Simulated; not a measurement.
# AlP with Sn replacing P: ¹¹⁹Sn Mössbauer parameters

Cell: a supercell of AlP (zinc blende type, F-43m) built from a structure deposited in the COD, with the ions relaxed around the defect (PBE).

```cif
data_Al27SnP26
_symmetry_space_group_name_H-M 'F-43m'
_symmetry_Int_Tables_number 216
_cell_length_a 16.3530
_cell_length_b 16.3530
_cell_length_c 16.3530
_cell_angle_alpha 90.000
_cell_angle_beta 90.000
_cell_angle_gamma 90.000
loop_
_atom_site_label
_atom_site_type_symbol
_atom_site_symmetry_multiplicity
_atom_site_Wyckoff_symbol
_atom_site_fract_x
_atom_site_fract_y
_atom_site_fract_z
Al1 Al 16 e 0.4118 0.0882 0.4118
Al3 Al 24 g 0.7500 0.0828 0.7500
Al5 Al 48 h 0.7495 0.9167 0.5833
Al14 Al 4 d 0.7500 0.7500 0.7500
Al18 Al 16 e 0.0835 0.5835 0.9165
Sn Sn 4 a 0.5000 0.0000 0.5000
P29 P 48 h 0.6684 0.0000 0.6684
P32 P 16 e 0.8335 0.8335 0.6665
P36 P 16 e 0.1669 0.6669 0.8331
P42 P 24 f 0.0000 0.6667 0.0000
```

One atom of each set is listed; the run and its k-mesh use a cell of 54 atoms with edges of 11.56, 11.56, 11.56 Å.

Method: Kohn–Sham DFT, PBE, plane waves and PAW, scalar-relativistic, 420 eV cutoff, Γ-centred 2×2×2 k-points, Fermi–Dirac smearing 0.01 eV, cell charge -1.

Isomer shifts (against SnO₂) follow from the electron density at the nucleus, δ = α(ρ − ρ₀), with α = 0.099 mm s⁻¹ a₀³ and ρ₀ = 183191.44 a₀⁻³ from a line fitted to 8 measured compounds at this level of theory (rms miss 0.12 mm/s). ΔE_Q = ½eQV_zz(1 + η²/3)^½ with Q = -0.132 b for the 23.9 keV state.

**Question.** Where do the absorption lines lie?

**Answer.** Sn (1 atom a cell): δ = 1.63, |ΔE_Q| = 0.00 mm/s, a single line at 1.63 mm/s.

The defect repeats with the cell of 54 atoms, so it feels its images: sites between two images don't show the values beside a lone defect, and zeros or small values of η there can come from the images' arrangement. The relaxation keeps the site symmetry -43m of the start, so the impurity can't leave its site; a start off the site could end lower. A uniform background compensates the cell's charge.

The run behind this (54 atoms in its input) took 3.1 min of wall time on one thread of Arm Neoverse V1, with a peak memory of 1.7 GiB. The command was `dft run input.yaml --threads 1 --pin off --max-ram 3072MiB --backend cpu --events-out ev --progress --plain --runs-dir out`. The host was shared, so the time is rough. The program was a development build.
